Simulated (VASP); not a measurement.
Runs of VASP 6.6.1 on Te2Pd (Merenskyite). The structure is trigonal, space group P-3m1 (No. 164). The conventional cell has a = 4.048 Å, b = 4.048 Å, c = 5.035 Å, α = 90.00°, β = 90.00°, γ = 120.00°. Te (site symmetry 3m) has 3 Pd at 2.71 Å as nearest neighbours. Around Pd (site symmetry -3m) lie 6 Te at 2.71 Å. 

```csv
task,level,potentials or basis,spin,cell,cutoff (eV),k mesh for the DOS,occupations for the DOS,pressure (GPa),largest force (eV/Å)
band structure,PBE,"VASP PAW PBE potentials, release 64 (Te, Pd)","SOC, no magnetisation","P-3m1, 23.81 Å³/atom",520,-,-,(a),0.02
band structure,LDA,"VASP PAW LDA potentials, release 64 (Te, Pd)",off,"P-3m1, 23.81 Å³/atom",520,-,-,-2.5,0.32
relaxation of cell and atoms,PBE+D3(BJ),"VASP PAW PBE potentials, release 64 (Te, Pd)",off,relaxed,600,-,-,0.0,-
band structure,PBE,"VASP PAW PBE potentials, release 64 (Te, Pd)",off,"P-3m1, 23.81 Å³/atom",520,-,-,3.7,0.02
```

Alike in all rows: k mesh 12 × 12 × 7; smearing methfessel-paxton 0.1 eV.

Q: Estimate the missing entries.

A: (a) 3.9.

Caveats: the cell's inner coordinates are idealised or old, which leaves forces on the atoms (some runs); pairwise dispersion overbinds metals, which lowers pressure and volume (some runs).

Wall time of the runs with 3 atoms in the input: LDA band structure, 50 s; PBE band structure, 53 s; PBE+D3(BJ) cell relaxation, 82 s; PBE band structure with spin-orbit coupling, 4.9 min. They ran on 4 MPI ranks of Intel Xeon 6975P-C (Granite Rapids). The times give a sense of scale, and aren't a controlled comparison. The hosts were shared, so the times are rough.
